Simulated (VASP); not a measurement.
MgF2: single point with HSE(alpha, omega)

The system is MgF2.

```
CELL_PARAMETERS angstrom
3.24485 0.00000 0.00000
0.00000 1.41536 3.49563
0.00000 -1.41536 3.49563
ATOMIC_POSITIONS crystal
Mg 0.50000 0.98712 0.98712
F 0.50000 0.70012 0.70012
F 0.00000 0.43776 0.43776
```

The cell comes from a database or a generator and needn't be the stable form of this composition.

```
Program                            : VASP 6.6.1
Task                               : single point
Functional                         : HSE(alpha, omega)
Potentials or basis                : VASP PAW PBE potentials, release 64 (Mg, F)
Cutoff                             : 520 eV
k mesh                             : 4 × 5 × 5
Occupations                        : fermi-dirac, width 0.05 eV
Spin                               : no spin polarisation
Screening parameter                : 0.4
Grid for exact exchange (PRECFOCK) : Fast
Further INCAR settings             : ALGO = Normal; EDIFF = 1e-06
```

```yaml
Pressure: -4.1 GPa
Largest_force: 0.046 eV/Å
Band_gap_on_the_k_mesh: 7.33 eV, indirect (least direct gap 7.81 eV)
```

Forces in eV/Å, atoms in the order of the input:
```
Mg   0.000  0.000  0.003
F    0.000  0.000 -0.046
F    0.000  0.000  0.044
```

Stress tensor (GPa, compression positive):
```
-3.76  0.00  0.00
 0.00 -4.07  0.00
 0.00  0.00 -4.44
```

Levels at points of the mesh, in eV from the valence-band top:
| k point | band 6 | band 7 | band 8 | band 9 | band 10 | band 11 |
| --- | --- | --- | --- | --- | --- | --- |
| (0.00, 0.00, 0.00) | -1.17 | -0.61 | -0.48 | 7.33 | 13.24 | 17.48 |
| (0.50, 0.00, 0.00) | -1.50 | -1.50 | -1.12 | 11.71 | 11.78 | 18.33 |

It took 4.3 min on 1 thread of Intel(R) Xeon(R) Platinum 8488C (Sapphire Rapids) (shared host), peak memory 0.26 GiB.

Caveat: the k mesh is coarse (spacing up to 0.48 Å⁻¹), so the values aren't converged, least of all with exact exchange; the PAW data sets were made with another functional, which shifts forces and pressure a little; an odd mesh through Γ misses points on the zone boundary, where band edges often lie.
